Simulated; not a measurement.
# V (P6_3/mmc): a series of runs

Runs on V. Level: LDA. Tasks: single point, equation of state.

Everything below comes from runs of the program. Logs are shortened: lines on timing, memory, paths and dates and some standing lists are left out, and cuts for length are marked.

### Step 1. The structure

Symmetry: P6_3/mmc, No. 194, hexagonal system. The conventional cell has a = 2.604 Å, b = 2.604 Å, c = 4.723 Å, α = 90.00°, β = 90.00°, γ = 120.00°. Around V (site symmetry -6m2) lie 12 V at 2.60 to 2.80 Å.

This isn't the form of V at room conditions, which is bcc.

### Step 2. Single point, LDA, collinear spin, ferromagnetic start, 13.04 Å³/atom (volume scaled by 0.94)

Contents of input.yaml:

```yaml
crystal:
  lattice:
    - [2.551130326, 0.0, 0.0]
    - [-1.275565163, 2.2093436706, 0.0]
    - [0.0, 0.0, 4.6269143324]
  atoms:
    - { symbol: V, position: [0.3333333333, 0.6666666667, 0.25], spin: 2.0 }
    - { symbol: V, position: [0.6666666667, 0.3333333333, 0.75], spin: 2.0 }
hamiltonian:
  xc: lda
  pseudopotentials: { kind: paw }
magnetization:
  spin_polarized: true
kpoints:
  mp_grid: { grid: [12, 12, 6] }
scf:
  occupations: { method: fermi_dirac, width: 0.05 }
output:
  forces: true
  stress: true
  eigenvalues: true
  write_density: true
  write_potential: true
  elf: true
  volumetric_format: npy
```

Potentials or basis: built-in PAW.

The run is started by

```sh
dft run input.yaml --threads 2 --pin off --max-ram 5632MiB --backend cpu --events-out ev --progress --plain --runs-dir out
```

The log of the run:

```text
Warning: RAYON_NUM_THREADS=2 ignored (pool sized by the plan → 2); use --threads N
Engine: dft, x86_64-unknown-linux-gnu
Pseudopotentials: kind: paw
Pseudopotential: V, paw, valence charge 13, recommended cutoff 420 eV (normal), V.paw
Functional definition: SPW92
  exchange = slater_x
  correlation = pw_c
Crystal: 2 atoms, lattice volume = 26.079 Å³
Basis set: ecut = 420 eV, 513 PW (Γ)
Bands: 19, of which v1, the nominal top of the filled ones, is band 13 counted from 1 (12 counted from 0)
Symmetry: 24 space group operations
Space group: P63/mmc (ITA 194), of the structure as read, at distance tolerance 3.0e-5 Å
Magnetic group: BNS 194.263 (UNI 1493), of the structure as read, at distance tolerance 3.0e-5 Å
k-points: 76 of 864
Non-local potential: V, projectors of the file, l = 0: 3, l = 1: 2, l = 2: 3, l = 3: 1
PAW form: soft (Blöchl's): semilocal exchange-correlation on the pseudo side does not see the compensation charge
PAW frozen core: V, regenerated for the run's functional, and the local potential with it (the file was generated under x = pbe(κ = 0.804, μ = 0.2195149727645171), c = pbe(β = 0.06672455060314922))
PAW one-centre angular grid: V, 590 points (default); XC on 64 Gauss nodes
Initial density: superposition of atomic densities (chi_scale 0.1, normalization cell)
Starting moments: Σ|m| = 4 μB on 2 of 2 sites
Initial wavefunctions: pseudopotential atomic-orbital guess
Functional: x = slater, c = lda
SCF iter   1: F=—  HF=-5721.729108 eV  |F-HF|=—  |Δ(HF+E_count)|=         —  Δρ=1.68e-1 (↑1.68e-1 ↓9.01e-2)  dr2=2.08e0  dr2_m=3.78e0  M=0.740 μB ∫|m|=0.740 μB  β_m=0.30  ethr=3.10e-3  ⟨swp⟩=3.8  Hψ=10601  notcnv=0
Mixer restart at iter 1: flushing history
preconditioner: auto → none  [metal: Δε(μ)=0.013 eV  Ē_g=5.066 eV  σ=0.050 eV  W_gap=0.07  n_scr=4 (ndim 8)  ℏωp=23.0 eV  f_vac=0.000  D(μ)=3.08/eV (n_scr^D=36)  sad-step TF]
SCF iter   2: F=—  HF=-5720.309518 eV  |F-HF|=—  |Δ(HF+E_count)|=    1.42e0  Δρ=1.13e-1 (↑1.13e-1 ↓7.38e-2)  dr2=6.19e-1  dr2_m=2.00e0  M=0.630 μB ∫|m|=0.630 μB  β_m=0.63  ethr=3.10e-3  ⟨swp⟩=2.8  Hψ=5893  notcnv=0  defer=70
SCF iter   3: F=—  HF=-5720.402100 eV  |F-HF|=—  |Δ(HF+E_count)|=   9.26e-2  Δρ=3.04e-2 (↑3.04e-2 ↓1.19e-2)  dr2=1.10e-1  dr2_m=9.62e-2  M=0.145 μB ∫|m|=0.145 μB  β_m=0.61  ethr=2.38e-3  ⟨swp⟩=2.0  Hψ=4019  notcnv=0  defer=70
SCF iter   4: F=—  HF=-5720.380214 eV  |F-HF|=—  |Δ(HF+E_count)|=   2.19e-2  Δρ=3.89e-3 (↑1.66e-3 ↓3.89e-3)  dr2=3.67e-3  dr2_m=9.67e-4  M=0.022 μB ∫|m|=0.022 μB  β_m=0.81  ethr=4.24e-4  ⟨swp⟩=2.7  Hψ=5967  notcnv=0  defer=54
SCF iter   5: F=—  HF=-5720.376339 eV  |F-HF|=—  |Δ(HF+E_count)|=   3.87e-3  Δρ=1.55e-3 (↑7.00e-4 ↓1.55e-3)  dr2=2.24e-4  dr2_m=2.81e-4  M=-0.003 μB ∫|m|=0.003 μB  β_m=0.77  ethr=1.41e-5  ⟨swp⟩=2.2  Hψ=5599  notcnv=0  defer=45
SCF iter   6: F=—  HF=-5720.376521 eV  |F-HF|=—  |Δ(HF+E_count)|=   1.82e-4  Δρ=2.22e-4 (↑1.10e-4 ↓2.22e-4)  dr2=4.54e-6  dr2_m=6.06e-6  M=0.000 μB ∫|m|=0.001 μB  β_m=0.84  ethr=8.60e-7  ⟨swp⟩=2.5  Hψ=4809  notcnv=0  defer=45
SCF iter   7: F=—  HF=-5720.376526 eV  |F-HF|=—  |Δ(HF+E_count)|=   5.46e-6  Δρ=2.18e-5 (↑1.48e-5 ↓2.18e-5)  dr2=1.02e-7  dr2_m=5.12e-8  M=0.000 μB ∫|m|=0.000 μB  β_m=0.89  ethr=1.74e-8  ⟨swp⟩=2.5  Hψ=4799  notcnv=0  defer=45
SCF iter   8: F=—  HF=-5720.376527 eV  |F-HF|=—  |Δ(HF+E_count)|=   1.08e-7  Δρ=6.45e-6 (↑6.45e-6 ↓4.08e-6)  dr2=6.69e-9  dr2_m=5.06e-9  M=0.000 μB ∫|m|=0.000 μB  β_m=0.92  ethr=3.92e-10  ⟨swp⟩=2.5  Hψ=4760  notcnv=0  defer=45
SCF iter   9: F=—  HF=-5720.376527 eV  |F-HF|=—  |Δ(HF+E_count)|=   5.49e-9  Δρ=7.54e-7 (↑7.54e-7 ↓6.46e-7)  dr2=3.31e-10  dr2_m=3.17e-11  M=0.000 μB ∫|m|=0.000 μB  β_m=0.96  ethr=2.57e-11  ⟨swp⟩=2.1  Hψ=3866  notcnv=0  defer=45
SCF iter  10: F=-5720.376527 eV  HF=-5720.376527 eV  |F-HF|=6.37e-12  |Δ(HF+E_count)|=  2.22e-10  Δρ=9.70e-8 (↑9.58e-8 ↓9.70e-8)  dr2=6.67e-12  dr2_m=1.58e-13  M=-0.000 μB ∫|m|=0.000 μB  ethr=1.27e-12  ⟨swp⟩=4.0  Hψ=11970  notcnv=0
SCF 1 converged in 10 iterations: F = -5720.376527 eV  dr2 = 6.67e-12
the search or the solves at the SCF's close seem to have found levels that the self-consistency loop had missed (the run counts 2). By its estimate they hold under 1e-12 electrons; where the run keeps them, the occupations were computed again with them
WARN: the starting moments were not kept: the SCF closed with an absolute magnetisation of 5.9e-7 μB, where they sum to 4 μB in size (2 sites). That is at most 0.1 of that sum. Measured as dr2_m measures the in/out step, that magnetisation stands 7.6e-14 eV from none, at or under the dr2_threshold of 1.0e-7 eV: it is no larger than a step whose dr2_m would equal this threshold. The system may hold no moment; this SCF shows only that its start led to no more than that. To try another start: raise the starting moments (crystal.atoms[].spin, magnetization.per_species, magnetization.initial_magnetization, or on a non-collinear deck that types none of these the spinor_matrix: blocks that start its atoms; where the total moment is fixed, keep their sum and leave initial_magnetization as it is; typed ones take the place of any that the run laid by itself, positive ones on a crystal's lanthanoids without a Hubbard term where scf.initial_density.shell_occupations: [] is typed) or, if the notice of its spin-set hold's release reads "site moments contracting" or "site moments show no strong build", lengthen the hold (scf.mixing.spin_hold: { on: { confirm: 4 } }). Each may lead to a state that holds a moment. A second SCF, from the converged charge density, with the starting moments and any scf.initial_density.shell_occupations laid on it anew, would have followed, and was not run: the deck does not ask for one (magnetization.retry_lost_moments is false, the default). To let it run, set magnetization.retry_lost_moments: true and run the deck again, where that key's refused combinations let it; where memory then withholds it, that run's warning says so.
SCF converged after 10 iterations
Magnetization: -0.0000 μB (13.0000 up, 13.0000 down)
Absolute magnetization: 0.0000 μB (∫|ρ↑−ρ↓|, with the PAW one-centre terms)
Spin contamination: 0.0000 ħ² per cell (⟨S²⟩ above its minimum at these occupations)
Per-site moments (μB) at R_I (Å): [(-2.2184169452871395e-7, 1.0523412594557389), (-2.2184169447750014e-7, 1.0523412594557389)]
Free energy (F): -5720.376527 eV
Harris-Foulkes:  -5720.376527 eV  (|F-HF|=6.37e-12)
Internal energy: -5720.354408 eV  (E = F + TS)
E sigma→0 (E₀):  -5720.365467 eV
Entropy (-TS):   -0.022119 eV (-11.059 meV/atom)
Fermi energy:    17.188444 eV
--- Per-component energies (eV) ---
  E_band       = -273.001400
  E_kinetic    = 675.102221
  E_local      = -1764.232732  (includes V_loc(G=0)·N_el)
  E_nonlocal   = -80.249427
  E_hartree    = 812.797407
  E_xc         = -259.370778
  E_vxc        = -330.686757  (∫ρ·V_xc dr)
  E_paw        = -2124.026266  (= ΣΔE_a)
  E_vpaw       = -398.530149  (= ΣTr[D̂ρ^β])
  E_aug_tail   = 0.000503  (compensation charges beyond the density's cutoff)
  E_ewald      = -2981.067636
  E_core_change = 0.692300  (= ΣΔE_core)
  E_smearing   = -0.022119  (= −TS)
  E_closure    = -0.000000  (closes the sum)
  Σ components = -5720.376527   (vs F -5720.376527, Δ=0.00e0)
--- Forces (eV/Å), atoms counted from 1 ---
  atom   1  V     -0.00000000    -0.00000000     0.00000000
  atom   2  V     -0.00000000     0.00000000     0.00000000
  max |Σ_I F_I| component: 2.78e-17 eV/Å
--- Stress (GPa, compression-positive) ---
       -3.018451       0.000000       0.000000
        0.000000      -3.018451       0.000000
        0.000000       0.000000      -1.216709
  P = ⅓ Tr σ = -2.4179 GPa (-24.179 kbar)
--- Band table (eV; the first three rows and the last of 152) ---
  k-point 0 ↑: bands = ["-46.1569", "-46.0127", "-20.6520", "-19.8508", "-19.6903", "-19.6903", "-19.6196", "-19.6196", "10.2573", "13.6135", "16.5280", "17.1597", "17.5024", "17.5024", "17.8463", "17.8463", "19.1157", "19.1157", "20.2686"]
  k-point 1 ↑: bands = ["-46.1474", "-46.0225", "-20.6001", "-19.9064", "-19.6856", "-19.6856", "-19.6244", "-19.6244", "10.4929", "13.4970", "16.4469", "16.7801", "17.4859", "17.4859", "17.7909", "17.7909", "19.2382", "19.2382", "20.2321"]
  k-point 2 ↑: bands = ["-46.1212", "-46.0491", "-20.4571", "-20.0568", "-19.6727", "-19.6727", "-19.6373", "-19.6373", "11.1569", "13.0056", "16.2240", "16.2526", "17.4806", "17.4806", "17.6633", "17.6633", "19.5304", "19.5304", "20.1007"]
  k-point 75 ↓: bands = ["-45.8437", "-45.8437", "-20.4838", "-20.4838", "-20.3889", "-20.3889", "-19.9637", "-19.9637", "15.4512", "15.4512", "15.4685", "15.4685", "16.6281", "16.6281", "18.1789", "18.1789", "20.3197", "20.3197", "25.8530"]
```

rho_z.tsv:

```text
# z_ang	rho[e/angstrom^3]	rho_spin[e/angstrom^3]
# format = dft-planar-average/11
# lattice	2.551130326	0.000000000	0.000000000
# lattice	-1.275565163	2.209343671	0.000000000
# lattice	0.000000000	0.000000000	4.626914332
# sites	2
# site	23	0.000000000	1.472895780	1.156728583
# site	23	1.275565163	0.736447890	3.470185749
0.000000	2.485249e-1	-3.786529e-8
0.144591	2.592399e-1	-3.946502e-8
0.289182	3.011115e-1	-4.402882e-8
0.433773	4.179791e-1	-5.276323e-8
0.578364	6.797238e-1	-6.702195e-8
0.722955	1.125771e0	-7.920870e-8
[... 24 lines left out ...]
4.337732	3.011115e-1	-4.402882e-8
4.482323	2.592399e-1	-3.946502e-8
```

v_z.tsv:

```text
# z_ang	v_es[eV]	v_tot_up[eV]	v_tot_dn[eV]
# format = dft-planar-average/11
# xc	lda
# density_cutoff_ev	1680
# datasets	V=:simpson_from_first_knot:soft:shift=-1614230
# lattice	2.551130326	0.000000000	0.000000000
# lattice	-1.275565163	2.209343671	0.000000000
# lattice	0.000000000	0.000000000	4.626914332
# sites	2
# site	23	0.000000000	1.472895780	1.156728583
# site	23	1.275565163	0.736447890	3.470185749
0.000000	1.692594e1	6.580557e0	6.580556e0
0.144591	1.641622e1	5.951490e0	5.951490e0
0.289182	1.448055e1	3.619643e0	3.619642e0
0.433773	1.121942e1	-3.678484e-1	-3.678491e-1
0.578364	7.733992e0	-4.869160e0	-4.869160e0
0.722955	4.953262e0	-8.792271e0	-8.792271e0
[... 24 lines left out ...]
4.337732	1.448055e1	3.619643e0	3.619642e0
4.482323	1.641622e1	5.951490e0	5.951490e0
```

Wall time 7.7 s (2 threads of AMD EPYC 7R43 (Zen 3), shared host); peak memory 0.39 GiB.

Results:

```yaml
Free_energy: -5720.3765 eV
Pressure: -2.4 GPa
Band_gap_on_the_k_mesh: none (metal or under the smearing width)
Net_moment: 0.00 μB per cell
Absolute_moment: 0.00 μB per cell
```

Caveat: the PAW data sets come from PBE, with cores solved anew for the run's functional, which leaves a small shift of forces and pressure; the starting moments weren't kept.

### Step 3. Single point, LDA, collinear spin, ferromagnetic start, 13.32 Å³/atom (volume scaled by 0.96)

Changes to input.yaml since step 2:

```diff
@@ -2,5 +2,5 @@
   lattice:
-    - [2.551130326, 0.0, 0.0]
-    - [-1.275565163, 2.2093436706, 0.0]
-    - [0.0, 0.0, 4.6269143324]
+    - [2.5690966245, 0.0, 0.0]
+    - [-1.2845483122, 2.2249029415, 0.0]
+    - [0.0, 0.0, 4.6594993097]
   atoms:
@@ -21,5 +21 @@
   eigenvalues: true
-  write_density: true
-  write_potential: true
-  elf: true
-  volumetric_format: npy
```

Potentials or basis: built-in PAW.

The run is started by

```sh
dft run input.yaml --threads 2 --pin off --max-ram 5632MiB --backend cpu --events-out ev --progress --plain --runs-dir out
```

Run time: 6.3 s. Hardware: 2 threads of AMD EPYC 7R43 (Zen 3), shared host; peak memory 0.41 GiB.

Results (log left out):

* Free energy: -5720.3614 eV
* Pressure: -6.3 GPa
* Band gap on the k mesh: none (metal or under the smearing width)
* Net moment: 0.00 μB per cell
* Absolute moment: 0.00 μB per cell

Caveat: the PAW data sets come from PBE, with cores solved anew for the run's functional, which leaves a small shift of forces and pressure; the starting moments weren't kept.

### Step 4. Single point, LDA, collinear spin, ferromagnetic start, 13.59 Å³/atom (volume scaled by 0.98)

Changes to input.yaml since step 3:

```diff
@@ -2,5 +2,5 @@
   lattice:
-    - [2.5690966245, 0.0, 0.0]
-    - [-1.2845483122, 2.2249029415, 0.0]
-    - [0.0, 0.0, 4.6594993097]
+    - [2.5868150921, 0.0, 0.0]
+    - [-1.293407546, 2.2402475846, 0.0]
+    - [0.0, 0.0, 4.6916348032]
   atoms:
```

The run is started by

```sh
dft run input.yaml --threads 2 --pin off --max-ram 5632MiB --backend cpu --events-out ev --progress --plain --runs-dir out
```

Wall time 6.9 s (2 threads of AMD EPYC 7R43 (Zen 3), shared host); peak memory 0.41 GiB.

Results (log left out):

```yaml
Free_energy: -5720.3335 eV
Pressure: -9.8 GPa
Band_gap_on_the_k_mesh: none (metal or under the smearing width)
Net_moment: 0.00 μB per cell
Absolute_moment: 0.00 μB per cell
```

Caveat: the PAW data sets come from PBE, with cores solved anew for the run's functional, which leaves a small shift of forces and pressure; the starting moments weren't kept.

### Step 5. Single point, LDA, collinear spin, ferromagnetic start, 13.87 Å³/atom

Changes to input.yaml since step 4:

```diff
@@ -2,5 +2,5 @@
   lattice:
-    - [2.5868150921, 0.0, 0.0]
-    - [-1.293407546, 2.2402475846, 0.0]
-    - [0.0, 0.0, 4.6916348032]
+    - [2.6042941027, 0.0, 0.0]
+    - [-1.3021470513, 2.2553848518, 0.0]
+    - [0.0, 0.0, 4.723336]
   atoms:
@@ -21 +21,5 @@
   eigenvalues: true
+  write_density: true
+  write_potential: true
+  elf: true
+  volumetric_format: npy
```

The run is started by

```sh
dft run input.yaml --threads 2 --pin off --max-ram 5632MiB --backend cpu --events-out ev --progress --plain --runs-dir out
```

Run time: 8 s. Hardware: 2 threads of AMD EPYC 7R43 (Zen 3), shared host; peak memory 0.41 GiB.

It converged, with:

- Free energy: -5720.2942 eV
- Pressure: -12.9 GPa
- Band gap on the k mesh: none (metal or under the smearing width)
- Net moment: 0.00 μB per cell
- Absolute moment: 0.00 μB per cell

Caveat: the PAW data sets come from PBE, with cores solved anew for the run's functional, which leaves a small shift of forces and pressure; the starting moments weren't kept.

### Step 6. Single point, LDA, collinear spin, ferromagnetic start, 14.15 Å³/atom (volume scaled by 1.02)

Changes to input.yaml since step 5:

```diff
@@ -2,5 +2,5 @@
   lattice:
-    - [2.6042941027, 0.0, 0.0]
-    - [-1.3021470513, 2.2553848518, 0.0]
-    - [0.0, 0.0, 4.723336]
+    - [2.6215415862, 0.0, 0.0]
+    - [-1.310770793, 2.2703216106, 0.0]
+    - [0.0, 0.0, 4.7546172825]
   atoms:
@@ -21,5 +21 @@
   eigenvalues: true
-  write_density: true
-  write_potential: true
-  elf: true
-  volumetric_format: npy
```

Potentials or basis: built-in PAW.

The run is started by

```sh
dft run input.yaml --threads 2 --pin off --max-ram 5632MiB --backend cpu --events-out ev --progress --plain --runs-dir out
```

It took 7.6 s on 2 threads of AMD EPYC 7R43 (Zen 3), shared host; peak memory 0.4 GiB.

Results (log left out):

- Free energy: -5720.2446 eV
- Pressure: -15.7 GPa
- Band gap on the k mesh: none (metal or under the smearing width)
- Net moment: 0.00 μB per cell
- Absolute moment: 0.00 μB per cell

Caveat: the PAW data sets come from PBE, with cores solved anew for the run's functional, which leaves a small shift of forces and pressure; the starting moments weren't kept.

### Step 7. Single point, LDA, collinear spin, ferromagnetic start, 14.43 Å³/atom (volume scaled by 1.04)

Changes to input.yaml since step 6:

```diff
@@ -2,5 +2,5 @@
   lattice:
-    - [2.6215415862, 0.0, 0.0]
-    - [-1.310770793, 2.2703216106, 0.0]
-    - [0.0, 0.0, 4.7546172825]
+    - [2.6385650605, 0.0, 0.0]
+    - [-1.3192825302, 2.2850643718, 0.0]
+    - [0.0, 0.0, 4.7854922858]
   atoms:
```

The run is started by

```sh
dft run input.yaml --threads 2 --pin off --max-ram 5632MiB --backend cpu --events-out ev --progress --plain --runs-dir out
```

Run time: 7 s. Hardware: 2 threads of AMD EPYC 7R43 (Zen 3), shared host; peak memory 0.39 GiB.

It converged, with:

- Free energy: -5720.1858 eV
- Pressure: -18.2 GPa
- Band gap on the k mesh: none (metal or under the smearing width)
- Net moment: 0.00 μB per cell
- Absolute moment: 0.00 μB per cell

Caveat: the PAW data sets come from PBE, with cores solved anew for the run's functional, which leaves a small shift of forces and pressure; the starting moments weren't kept.

### Step 8. Single point, LDA, collinear spin, ferromagnetic start, 14.70 Å³/atom (volume scaled by 1.06)

Changes to input.yaml since step 7:

```diff
@@ -2,5 +2,5 @@
   lattice:
-    - [2.6385650605, 0.0, 0.0]
-    - [-1.3192825302, 2.2850643718, 0.0]
-    - [0.0, 0.0, 4.7854922858]
+    - [2.6553716605, 0.0, 0.0]
+    - [-1.3276858302, 2.2996193144, 0.0]
+    - [0.0, 0.0, 4.8159739502]
   atoms:
```

The run is started by

```sh
dft run input.yaml --threads 2 --pin off --max-ram 5632MiB --backend cpu --events-out ev --progress --plain --runs-dir out
```

It took 8.5 s on 2 threads of AMD EPYC 7R43 (Zen 3), shared host; peak memory 0.41 GiB.

Results (log left out):

```yaml
Free_energy: -5720.1187 eV
Pressure: -20.5 GPa
Band_gap_on_the_k_mesh: none (metal or under the smearing width)
Net_moment: 0.00 μB per cell
Absolute_moment: 0.00 μB per cell
```

Caveat: the PAW data sets come from PBE, with cores solved anew for the run's functional, which leaves a small shift of forces and pressure; the starting moments weren't kept.

### Step 9. Equation of state, LDA, collinear spin, ferromagnetic start

Potentials or basis: built-in PAW.

No new run: the results of the series are fitted here.

What came out:

* Equilibrium volume: 12.88 Å³/atom (rough: see the caveat)
* Bulk modulus at fixed shape and positions: 201 GPa (rough)

Energy against volume, from the lowest point:
```
volume (Å³/atom)  energy (meV/atom)
          13.039               0.00
          13.317               7.58
          13.594              21.51
          13.872              41.16
          14.149              65.95
          14.427              95.35
          14.704             128.92
```

Caveat: the minimum lies near or beyond the end of the volumes run; the cell was scaled at fixed shape and fractional positions, which overstates the stiffness of a crystal with free parameters, most of all of layers and chains.
